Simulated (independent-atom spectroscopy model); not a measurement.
ZrSi: electron backscattering and penetration

Material: ZrSi, density 5.664 g/cm³ (from a cell in the Crystallography Open Database). Monte Carlo simulation with 6000 electron tracks, free-atom Dirac elastic cross sections and the Joy-Luo stopping power; no straggling, secondaries or channelling.

Beam tilt 45° from the normal.

```tsv
beam (keV)	backscatter coefficient	mean exit energy / beam energy	depth holding 99 % of tracks (nm)	median deposition depth (nm)	radius holding 90 % of exits (nm)
5	0.41	0.73	160	44	98
7	0.42	0.73	280	76	170
20	0.43	0.75	1500	430	920
```

Run: 0.81 s of CPU time on 1 thread of Intel(R) Xeon(R) Processor @ 2.60GHz (shared host), peak memory 0.87 GiB.
